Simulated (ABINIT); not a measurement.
Crystal: K2PtC2.

```
Pt K C
1.0
     5.13834    0.00000    0.00000
    -2.56917    4.44993    0.00000
     0.00000    0.00000    5.19454
Pt K C
1 2 2
Direct
  0.00000 0.00000 0.50000
  0.66667 0.33333 0.22176
  0.33333 0.66667 0.77824
  0.00000 0.00000 0.12211
  0.00000 0.00000 0.87789
```

The cell comes from a database or a generator and needn't be the stable form of this composition.

```yaml
Program: ABINIT 10.8.3 (patched build)
Task: single point
Functional: PBE
Potentials_or_basis: JTH PAW PBE v2.0
Cutoff: 517 eV
k_mesh: 6 × 6 × 5
Occupations: fermi-dirac, width 0.05 eV
Spin: no spin polarisation
```

On this cell: pressure 1.8 GPa; largest force 0.018 eV/Å; band gap on the k mesh 1.59 eV, indirect (least direct gap 1.60 eV).

The same run follows on a disturbed copy (atoms moved at random, drawn with an rms of 0.05 Å):

```
CELL_PARAMETERS angstrom
5.13834 0.00000 0.00000
-2.56917 4.44993 0.00000
0.00000 0.00000 5.19454
ATOMIC_POSITIONS crystal
Pt 0.00622 0.99789 0.50563
K 0.66731 0.33715 0.22029
K 0.33714 0.66478 0.77738
C 0.99564 0.99638 0.12720
C 0.99031 0.99471 0.88303
```

**Question.** What does the disturbed cell give?

**Answer.** The energy moves by +3.6 meV/atom; pressure 1.8 GPa; largest force 0.460 eV/Å; band gap on the k mesh 1.58 eV, indirect (least direct gap 1.59 eV).

Forces on the atoms (eV/Å):
```
Pt  -0.444 -0.050 -0.111
K    0.034 -0.065  0.031
K   -0.068 -0.011 -0.011
C    0.146  0.049  0.074
C    0.332  0.077  0.017
```

Stress tensor (GPa, compression positive):
```
0.83 0.10 0.00
0.10 0.92 0.02
0.00 0.02 3.64
```

Caveats: the atomic spheres overlap; spin-orbit coupling is left out, which moves the levels of the heavy elements; an odd mesh through Γ misses points on the zone boundary, where band edges often lie.

Timing: of two timed runs behind this (PBE single point; inputs of 5 atoms), the shorter took 2.3 min of wall time and the longer 7.4 min, on one thread of Arm Neoverse V1. Launch command: `abinit run.abi > log 2>&1`. The hosts were shared with other jobs, which can slow a run.
